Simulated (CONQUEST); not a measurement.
# CdSe (F-43m) in CONQUEST: notebook

One crystal, CdSe, is run at these levels: PW91, WC, LDA-PZ, LDA, LDA-VWN; tasks: single point, relaxation of cell and atoms.

Program: CONQUEST 1.3. These are calculated values, not measurements. Logs are shortened: lines on timing, memory, paths and dates and some standing lists are left out, and cuts for length are marked.

### Step 1. The crystal as given

It takes space group F-43m (No. 216, cubic). Conventional cell: a = 6.141 Å, b = 6.141 Å, c = 6.141 Å, α = 90.00°, β = 90.00°, γ = 90.00°. Around Cd (site symmetry -43m) lie 4 Se at 2.66 Å. Se (site symmetry -43m) is surrounded by 4 Cd at 2.66 Å.

Measurements of this composition are mostly on another form, of space group No. 186.

### Step 2. Single point, PW91 (volume scaled by 1.08)

File Conquest_input:

```
IO.Title CdSe
IO.Coordinates coords.dat
IO.FractionalAtomicCoords T
IO.Iprint 2
IO.Iprint_init 1
General.NumberOfSpecies 2
General.PseudopotentialType hamann
General.DistanceUnits A
General.FunctionalType -109134
General.DifferentFunctional T
AtomMove.TypeOfRun static
AtomMove.FullStress T
Grid.GridCutoff 80
DM.SolutionMethod diagon
Diag.MPMesh T
Diag.GammaCentred T
Diag.MPMeshX 5
Diag.MPMeshY 5
Diag.MPMeshZ 4
Diag.kT 0.00183747
minE.SCTolerance 1e-6
SC.MaxIters 100
IO.AtomChargeOutput T
IO.DumpChargeDensity T
IO.DumpTotPot T
%block ChemicalSpeciesLabel
1 112.410 Cd
2 78.960 Se
%endblock
```

File coords.dat:

```
    4.4548490040     0.0000000000     0.0000000000
    0.0000000000     4.4548490040     0.0000000000
    0.0000000000     0.0000000000     6.3001078790
4
  0.0000000000   0.0000000000   0.0000000000 1 T T T
  0.5000000000   0.5000000000   0.5000000000 1 T T T
  0.0000000000   0.5000000000   0.7500000000 2 T T T
  0.5000000000   0.0000000000   0.2500000000 2 T T T
```

Potentials or basis: PseudoDojo NC PBE, SZP, grid cutoff 80 Ha.

Run with:

```
$ Conquest
```

The log of the run:

```text
Simulation cell dimensions:     4.4548 A  x     4.4548 A  x     6.3001 A

      Atomic coordinates (A )
         Atom         X         Y         Z  Species
            1    0.0000    0.0000    0.0000        1
            2    4.2092    4.2092    5.9527        1
            3    0.0000    4.2092    8.9291        2
            4    4.2092    0.0000    2.9764        2

         Monkhorst-Pack mesh:   5 x   5 x   4 gamma-centred
        This calculation includes non-local pseudopotentials,
         with a maximum core radius of      6.68472097

    Job title: CdSe
    Job to be run: static calculation

[... 5 lines left out ...]
      Using Fermi-Dirac smearing

    Integration grid size:     36 x   36 x   48

    Integration grid spacing:  0.124 A  x 0.124 A  x 0.131 A

    Number of species:  2
    --------------------------------------------------------
    |   #  mass (au)  Charge (e)  SF Rad (A )  NSF  Label  |
    --------------------------------------------------------
    |   1    112.410      20.000        3.675   13  Cd     |
    |   2     78.960      16.000        3.544   14  Se     |
    --------------------------------------------------------
          SCF tolerance:                 0.00000100
          SCF iterations:               100

    LibXC version:  6. 2. 2
    Using the GGA functional Perdew & Wang 91
    Using the GGA functional Perdew & Wang 91

           radial cut-off to be used is taken to be max PAO cut-off radius for this species:    6.684721

           greatest ang. mom. for making density from PAOs:  2

           radial cut-off to be used is taken to be max PAO cut-off radius for this species:    6.366323

           greatest ang. mom. for making density from PAOs:  2
    Minimum blocs/proc is      972. Maximum blocs/proc is      972
    set_atom_dens: In set_atomic_density, electrons :      72.000000000000
 matrix_size & matrix_size_padH =           54          54

    Screened ion int: energy:    -475.488203197788 Ha

    new_SC_potl: Starting.  Tolerance:  0.10000E-05

    PulayMixSC: Starting Pulay mixing, A_up =  0.500 A_dn =  0.500
    PulayMixSC: Spin non-polarised calculation.
          Harris-Foulkes Energy            :      -593.596476301899656 Ha
          (TS=0 as O(N) or entropic contribution is negligible)
          DFT Total Energy                 :      -593.532892305550149 Ha
          Total number of electrons        :        71.999999999998892
    PulayMixSC: Pulay iteration     1 residual:              0.12680E-02
          Harris-Foulkes Energy            :      -593.564775937002310 Ha
          GroundState Energy (E-(1/2)TS)   :      -593.564778276667198 Ha
          Free Energy (E-TS)               :      -593.564780616331973 Ha
          DFT Total Energy                 :      -593.563137579832983 Ha
          Total number of electrons        :        72.000030569617948
    PulayMixSC: Pulay iteration     2 residual:              0.38034E-03
          Harris-Foulkes Energy            :      -593.563687393194868 Ha
          GroundState Energy (E-(1/2)TS)   :      -593.563688911673580 Ha
          Free Energy (E-TS)               :      -593.563690430152405 Ha
          DFT Total Energy                 :      -593.563476720346898 Ha
          Total number of electrons        :        72.000049896655170
    PulayMixSC: Pulay iteration     3 residual:              0.17131E-03
          Harris-Foulkes Energy            :      -593.563512016972481 Ha
          GroundState Energy (E-(1/2)TS)   :      -593.563513679796642 Ha
          Free Energy (E-TS)               :      -593.563515342620917 Ha
          DFT Total Energy                 :      -593.563508505185155 Ha
          Total number of electrons        :        72.000067833126209
    PulayMixSC: Pulay iteration     4 residual:              0.21638E-04
          Harris-Foulkes Energy            :      -593.563509681707387 Ha
          GroundState Energy (E-(1/2)TS)   :      -593.563511338063790 Ha
          Free Energy (E-TS)               :      -593.563512994420307 Ha
          DFT Total Energy                 :      -593.563509658548924 Ha
          Total number of electrons        :        72.000068099685492
    PulayMixSC: Pulay iteration     5 residual:              0.20179E-05
          Harris-Foulkes Energy            :      -593.563509695721905 Ha
          GroundState Energy (E-(1/2)TS)   :      -593.563511357938182 Ha
          Free Energy (E-TS)               :      -593.563513020154460 Ha
          DFT Total Energy                 :      -593.563509688563613 Ha
          Total number of electrons        :        72.000069654432394
    PulayMixSC: Pulay iteration     6 residual:              0.57203E-06
    PulayMixSC: Reached SCF tolerance of  0.57203E-06 after      6 iterations
      | Number of electrons      =        72.000070
      |* band energy as 2Tr[K.H] =       -99.127774671291675 Ha
      |  screened ion-ion energy =      -475.488203197788152 Ha
      |  Ha correction           =         2.001100420157969 Ha
      |  XC correction           =       -20.948616138590957 Ha
      | GS Energy as E-(1/2)TS   =      -593.563511357938182 Ha
      | Free Energy as E-TS      =      -593.563513020154460 Ha
      |* Harris-Foulkes energy   =      -593.563509695721905 Ha
      |* DFT total energy        =      -593.563509688563613 Ha
      |  estimated accuracy      =        -0.000000007158292 Ha

    force: Forces on atoms (Ha/A )
    force:  Atom   X              Y              Z
    force:     1   0.0000000000  -0.0000000000   0.0000000000
    force:     2  -0.0000000000  -0.0000000000   0.0000000000
    force:     3   0.0000000000   0.0000000000  -0.0000000000
    force:     4  -0.0000000000  -0.0000000000   0.0000000000

    force: Maximum force :        0.00000000(Ha/A ) on atom         2 in z direction
    force: Force Residual:        0.00000000 Ha/A
    force: Total stress:          0.79853238     0.00000000     0.00000000 GPa
                             0.00000000     0.79853238     0.00000000
                             0.00000000     0.00000000    -1.05963226
    force: Average pressure:     -0.17914417 GPa

    force: Finished force
    get_E_and_F: Change in energy during last step of electronic optimisation: -0.14015E-07

    BIBLIOGRAPHY: Please consider citing the following references in the conquest.bib file

    CONQUEST:         Bowler2002pt, Miyazaki2004, Nakata2020
    Basis:            Bowler2019
    DM:               Bowler:2006xr
    Pseudopotentials: Hamann2013, Bowler2019
    XC references from LibXC:
      J. P. Perdew. In P. Ziesche and H. Eschrig, editors, Proceedings of the 75. WE-Heraeus-Seminar and 21st Annual Internati
      J. P. Perdew, J. A. Chevary, S. H. Vosko, K. A. Jackson, M. R. Pederson, D. J. Singh, and C. Fiolhais.,  Phys. Rev. B 46
      J. P. Perdew. In P. Ziesche and H. Eschrig, editors, Proceedings of the 75. WE-Heraeus-Seminar and 21st Annual Internati
      J. P. Perdew, J. A. Chevary, S. H. Vosko, K. A. Jackson, M. R. Pederson, D. J. Singh, and C. Fiolhais.,  Phys. Rev. B 46

    Warnings written to file Conquest_warnings; please check
```

Run time: 7.8 s. Hardware: 1 thread of AMD EPYC 9R45 (Zen 5), shared host; peak memory 0.26 GiB.

The run converged, but a check on its numbers failed (symmetry, net force, bounds or a known fault of this set-up), so they aren't taken as properties of the crystal.

Caveat: the log labels positions in bohr as Å; the potentials were made for another functional, which shifts forces and pressure; the atomic basis is small; the box holds several primitive cells, so bands are folded and the points are those of the box's own zone; the basis of atomic orbitals isn't converged, which shifts pressures, moduli and gaps; the run breaks the cell's symmetry a little.

(Part 1 of 2 ends here.)
